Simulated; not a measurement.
# WO3: field gradients at two levels of theory

Cell: a Materials Project structure (computed, not necessarily an observed phase).

Space group P-42_1m (No. 113); a = 7.5891, c = 3.8859 Å.

```csv
site,Wyckoff,site symmetry,x,y,z
W,4e,..m,0.7326,0.2326,0.0551
O5,4e,..m,0.7453,0.2453,0.5110
O9,8f,1,0.2508,0.0051,0.0048
```

One atom of each set is listed.

First run. Method: Kohn–Sham DFT, PBE, plane waves and PAW, scalar-relativistic, 420 eV cutoff, Γ-centred 3×3×5 k-points, Fermi–Dirac smearing 0.02 eV.

```csv
site,V_zz (10²¹ V/m²),η
W,11.88,0.37
O5,2.78,0.22
O9,4.36,0.16
```

Second run. The same atoms and settings, except that spin–orbit coupling is included (fully relativistic PAW files).

Problem. What does the second run give?

Solution. 

| site | V_zz | η | change of V_zz |
| --- | --- | --- | --- |
| W | 11.90 | 0.36 | +0.02 |
| O5 | 2.86 | 0.22 | +0.08 |
| O9 | 4.45 | 0.15 | +0.09 |

The largest change of V_zz is on O9, from 4.36 to 4.45. The whole tensor moves most on W, by 0.26 along its most changed direction. In per cent, |V_zz| changes by 0 on W, +2 to +3 on O (all sites that start above 0.5).

Cost: of two timed runs behind this (inputs of 16 atoms), the shorter needed 21 s of wall time and the longer 2.9 min, on one thread of Arm Neoverse V2. Launch command: `dft run input.yaml --threads 1 --pin off --max-ram 2560MiB --backend cpu --events-out ev --progress --plain --runs-dir out`. The hosts were shared, and the program was a development build.
